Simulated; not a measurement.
## CSO under changes of volume

One of the cells (26.051 Å³/atom); the others are scaled copies at fixed shape and fractional positions:

```
CELL_PARAMETERS angstrom
2.60072 -3.62786 0.00000
2.60072 3.62786 0.00000
-0.93099 0.00000 4.14162
ATOMIC_POSITIONS crystal
S 0.31168 0.31168 0.99850
O 0.78374 0.78374 0.43643
C 0.58039 0.58039 0.24835
```

The cell comes from a database or a generator and needn't be the stable form of this composition.

- Program: an electronic-structure code
- Functional: PBEsol
- Potentials or basis: built-in PAW
- Cutoff: 420 eV (not typed: the program's choice for these potentials)
- k mesh: 7 × 7 × 7
- Occupations: fermi-dirac, width 0.05 eV
- Spin: no spin polarisation

```tsv
volume (Å³/atom)	energy over the lowest point (meV/atom)	pressure (GPa)	gap on the mesh (eV)	largest force (eV/Å)
24.488	?	?	?	?
25.009	4.40	2.1	5.00	1.299
25.530	0.05	0.7	4.95	0.863
26.051	0.00	-0.6	4.90	1.078
26.572	3.92	-1.8	4.86	1.677
27.093	11.39	-2.8	4.81	2.359
27.614	22.11	-3.8	4.76	2.998
```

**Question.** What does the run at 24.488 Å³/atom give?

**Answer.** Energy over the lowest point 13.57 meV/atom; pressure 3.6 GPa; gap on the mesh 5.04 eV; largest force 1.949 eV/Å.

Worked out: A Birch-Murnaghan fit of order 3 (a polynomial in V^(-2/3)) to the other rows has its minimum at 25.79 Å³/atom with B0 = V·E''(V) = 63 GPa and B' = 3.8 at fixed shape and positions, which overstates the stiffness. It gives 13.53 meV/atom at 24.488 Å³/atom, against the run's 13.57, and -dE/dV = 3.6 GPa, against 3.6. A straight line through the other rows of the gap, of slope -2.39 eV per unit of ln V, extrapolates to 5.05 eV, against the run's 5.04.

Energies are extrapolated to zero smearing.

Caveats: odd divisions of the mesh miss points on the zone boundary, where band edges often lie, so the gap on the mesh can be too wide; the PAW data sets come from PBE, with cores solved anew for the run's functional, which leaves a small shift of forces and pressure; forces of over 1 eV/Å show positions far from the minimum, so gaps and moduli don't describe the material at rest (some runs).

A mesh can miss the band edges.

Timing: 7 timed runs behind this (PBEsol single point; inputs of 3 atoms) took 5 to 7.2 s of wall time each (median 5.4 s), on 2 threads of Arm Neoverse V1. Launch command: `dft run input.yaml --threads 2 --pin off --max-ram 5632MiB --backend cpu --events-out ev --progress --plain --runs-dir out`. The hosts were shared with other jobs. The program was a development build.
